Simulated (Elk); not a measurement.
LaHg, DFT, LDA (Perdew-Wang), all-electron APW+lo, Dirac cores, scalar-relativistic bands (Elk 11.2.3 with local patches), on 1 thread of Arm Neoverse V1 (shared host).

Command: `OMP_NUM_THREADS=1 elk`

```
tasks
  0
  10

xctype
  3

rgkmax
  7.0

gmaxvr
  12.0

lmaxapw
  8

lmaxo
  6

lmaxi
  3

nrmtscf
  1.5

nempty
  10

epspot
  1e-06

epsengy
  1e-05

maxscl
  120

lradstp
  4

swidth
  0.003

sppath
  './'

avec
  0.00000000000 7.30190174555 7.30190174555
  7.30190174555 0.00000000000 7.30190174555
  7.30190174555 7.30190174555 0.00000000000

atoms
  2
  'La.in'
  2
  0.250000000000 0.250000000000 0.250000000000   0.000 0.000 0.000
  0.750000000000 0.750000000000 0.750000000000   0.000 0.000 0.000
  'Hg.in'
  2
  0.000000000000 0.000000000000 0.000000000000   0.000 0.000 0.000
  0.500000000000 0.500000000000 0.500000000000   0.000 0.000 0.000

ngridk
  6 6 6

wplot
  150 100 1
  -0.45 0.75
```

Sphere radii: La 3.00, Hg 3.00 bohr.

(1) How large is the problem that the program sets up?

(2) About how long does it take, and how much memory?

Answers

(1) 16 irreducible k-points, 257 basis functions at the first k-point.

(2) 38 s of wall time for 19 SCF iterations, with a peak of 0.09 GiB. Times on shared machines scatter by tens of per cent.
